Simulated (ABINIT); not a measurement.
ZrS3:

```xyz
8
Lattice="5.1785 0.0000 0.0000 0.0000 3.6516 0.0000 -1.1882 0.0000 9.1208" Properties=species:S:1:pos:R:3 pbc="T T T"
Zr    3.2901    0.9129    3.1760
Zr    0.7002    2.7387    5.9448
S     2.2588    2.7387    1.6070
S     1.7315    0.9129    7.5138
S     3.2899    2.7387    5.0419
S     0.7004    0.9129    4.0789
S    -0.3281    0.9129    7.5164
S     4.3184    2.7387    1.6044
```

The cell comes from a database or a generator and needn't be the stable form of this composition.

Base run:

| Item | Value |
| --- | --- |
| Program | ABINIT 10.8.3 (patched build) |
| Functional | LDA |
| Potentials or basis | JTH PAW LDA v2.0 |
| Cutoff | 544 eV |
| k mesh | 5 × 7 × 3 |
| Occupations | fermi-dirac, width 0.05 eV |
| Spin | no spin polarisation |

Its results: band gap on the k mesh 1.01 eV, indirect (least direct gap 1.07 eV); pressure -4.6 GPa; largest force 0.306 eV/Å.

**Question.** The run is repeated on the same cell with these changes: functional from LDA to PBEsol; potentials or basis from JTH PAW LDA v2.0 to JTH PAW PBE v2.0. What comes out?

**Answer.** Band gap on the k mesh 1.06 eV, indirect (least direct gap 1.11 eV); pressure -2.5 GPa; largest force 0.285 eV/Å.

Caveats: the PAW data sets were made with another functional, which shifts forces and pressure a little (some runs); this functional lacks dispersion, which binds the layers, so the pressure and a relaxed spacing across them are unreliable (some runs).

Wall-clock times with 8 atoms in the input: LDA band structure, 25 min; PBEsol band structure, 34 min. They ran on one thread of AMD EPYC 7R43 (Zen 3). Launch command: `abinit run.abi > log 2>&1`. The times give a sense of scale, and aren't a controlled comparison. The hosts were shared with other jobs.
